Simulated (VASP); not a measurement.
Write the native input for VASP 6.6.1 that does the following.

```
Task                   : relaxation of cell and atoms
Functional             : r2SCAN
Potentials or basis    : VASP PAW PBE potentials, release 64 (Se, Mg)
Cutoff                 : 600 eV
k mesh                 : 8 × 8 × 8
Occupations            : gaussian, width 0.05 eV
Spin                   : no spin polarisation
Further INCAR settings : ALGO = Normal; EDIFF = 1e-06; IBRION = 2; EDIFFG = -0.01; NSW = 60; ISIF = 3
```

The structure of MgSe lies in POSCAR:

```
MgSe
1.0
    0.0000000000      2.9689276942      2.9689276942
    2.9689276942      0.0000000000      2.9689276942
    2.9689276942      2.9689276942      0.0000000000
Se Mg
1 1
Direct
    0.7500000000      0.7500000000      0.7500000000
    0.0000000000      0.0000000000      0.0000000000
```

The cell comes from a database or a generator and needn't be the stable form of this composition.

The input as run:

INCAR

```
SYSTEM = MgSe
PREC = Accurate ; ENCUT = 600
EDIFF = 1E-6 ; ISMEAR = 0
SIGMA = 0.05 ; LREAL = .FALSE.
LASPH = .TRUE. ; NELM = 80
ALGO = Normal ; ISIF = 3
LWAVE = .FALSE. ; LCHARG = .FALSE.
METAGGA = R2SCAN ; LMIXTAU = .TRUE.
IBRION = 2 ; NSW = 60
EDIFFG = -0.01
```

KPOINTS

```
Automatic mesh
0
G
  8 8 8
  0 0 0
```

Potentials or basis: VASP PAW PBE potentials, release 64 (Se, Mg).

The run is started by

```bash
$ cat potpaw_PBE.64/Se/POTCAR potpaw_PBE.64/Mg/POTCAR > POTCAR
$ mpirun -np 1 vasp_std > vasp.out
```

Results of the run:

- Pressure after relaxing: 0.0 GPa
- Band gap on the k mesh: 3.34 eV, direct

Caveat: the relaxation stopped at its first step, so nothing moved; the PAW data sets were made with another functional, which shifts forces and pressure a little.

Wall time 46 s on 1 thread of Intel(R) Xeon(R) 6975P-C (Granite Rapids) (shared host), peak memory 0.23 GiB.
